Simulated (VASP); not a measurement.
Wanted: the native input for a VASP 6.6.1 run.

```
Task                   : single point
Functional             : PBE
Potentials or basis    : VASP PAW PBE potentials, release 64 (W_sv, O)
Cutoff                 : 520 eV
k mesh                 : 8 × 8 × 8
Occupations            : gaussian, width 0.05 eV
Spin                   : no spin polarisation
Dipole correction      : no
Further INCAR settings : ALGO = Normal; EDIFF = 1e-07; NBANDS = 24
```

The structure of WO3 lies in POSCAR:

```
WO3
1.0
    3.8062047500      0.0000000000      0.0000000000
    0.0000000000      3.8062047500      0.0000000000
    0.0000000000      0.0000000000      3.8062047500
W O
1 3
Direct
    0.0000000000      0.0000000000      0.0000000000
    0.0000000000      0.0000000000      0.5000000000
    0.0000000000      0.5000000000      0.0000000000
    0.5000000000      0.0000000000      0.0000000000
```

The cell comes from a database or a generator and needn't be the stable form of this composition.

These files were run (other wordings do the same):

INCAR

```
SYSTEM = WO3
PREC = Accurate
ENCUT = 520
EDIFF = 1E-7
ISMEAR = 0
SIGMA = 0.05
LREAL = .FALSE.
LASPH = .TRUE.
NELM = 60
ALGO = Normal
ISIF = 2
LWAVE = .FALSE.
LCHARG = .TRUE.
GGA = PE
LELF = .TRUE.
LVHAR = .TRUE.
NBANDS = 24
```

KPOINTS

```
Automatic mesh
0
G
  8 8 8
  0 0 0
```

Potentials or basis: VASP PAW PBE potentials, release 64 (W_sv, O).

The run is started by

```console
$ cat potpaw_PBE.64/W_sv/POTCAR potpaw_PBE.64/O/POTCAR > POTCAR
$ mpirun -np 1 vasp_std > vasp.out
```

It gave:

```yaml
Pressure: 5.4 GPa
Band_gap_on_the_k_mesh: 0.62 eV, indirect (least direct gap 1.69 eV)
```

Caveat: spin-orbit coupling is left out, which moves the levels of the heavy elements.

It took 46 s on 1 thread of Intel(R) Xeon(R) Platinum 8559C (Emerald Rapids) (shared host), peak memory 0.17 GiB.
